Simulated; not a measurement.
# LaAlGe (I4_1md): a single-point run

Wanted: a converged single-point run for LaAlGe (I4_1md), and a check of what comes out. The structure is shown as the input types it.

Method: Kohn-Sham DFT, with the functional, basis and potentials that each input names (as first typed).

2 further runs of the same task are left out: 2 that didn't finish.

### Step 1. The structure to begin with

It takes space group I4_1md (No. 109, tetragonal). Conventional cell: a = 4.380 Å, b = 4.380 Å, c = 14.754 Å, α = 90.00°, β = 90.00°, γ = 90.00°. La (site symmetry 2mm) has 6 Ge at 3.29 to 3.33 Å and 6 Al at 3.29 to 3.33 Å as nearest neighbours. Around Al (site symmetry 2mm) lie 3 Ge at 2.46 to 2.51 Å. Around Ge (site symmetry 2mm) lie 3 Al at 2.46 to 2.51 Å.

As a file:

```
La Al Ge
1.0
    -2.18976    2.18976    7.37690
     2.18976   -2.18976    7.37690
     2.18976    2.18976   -7.37690
La Al Ge
2 2 2
Direct
  0.74967 0.74967 0.00000
  0.49967 0.99967 0.50000
  0.33283 0.33283 0.00000
  0.08283 0.58283 0.50000
  0.16579 0.16579 0.00000
  0.91579 0.41579 0.50000
```

### Step 2. The run

The input, input.yaml:

```yaml
crystal:
  lattice:
    - [-2.1897554723, 2.1897554723, 7.3768974985]
    - [2.1897554723, -2.1897554723, 7.3768974985]
    - [2.1897554723, 2.1897554723, -7.3768974985]
  atoms:
    - { symbol: La, position: [0.7496735744, 0.7496735744, 0.0] }
    - { symbol: La, position: [0.4996735744, -0.0003264256, 0.5] }
    - { symbol: Al, position: [0.3328330389, 0.3328330389, 0.0] }
    - { symbol: Al, position: [0.0828330389, 0.5828330389, 0.5] }
    - { symbol: Ge, position: [0.1657933867, 0.1657933867, 0.0] }
    - { symbol: Ge, position: [0.9157933867, 0.4157933867, 0.5] }
basis:
  ecutwfc: 500
  ecutrho_ratio: 4
kpoints:
  mp_grid: { grid: [10, 10, 10] }
hamiltonian:
  xc: r2scan
  hubbard: { sites: [{ species: La, l: f, u_eff: 20.0 }] }
scf:
  occupations: { method: gaussian, width: 0.05 }
  max_iter: 75
output:
  forces: true
  stress: true
```

On the command line:

```console
$ dft run input.yaml --threads 4 --pin off --max-ram 8192MiB --backend cpu --events-out ev --progress --plain --runs-dir out
```

What happens when this is run?

The program finished normally, with warnings (filled band counts differ across k points). That alone doesn't make the input a sound one.

Look at the input: hamiltonian.hubbard.sites is [{species: La, l: f, u_eff: 20.0}]. A U of this value distorts the shell's occupations and the levels near the Fermi energy.

To check: delete hamiltonian.hubbard.sites.

Cost: one of the runs behind this, the r2SCAN single point (6 atoms in its input), needed 75 s (wall time) on 4 threads of Intel Xeon 6975P-C (Granite Rapids), with a peak memory of 2.1 GiB. The host was shared, and the program was a development build.
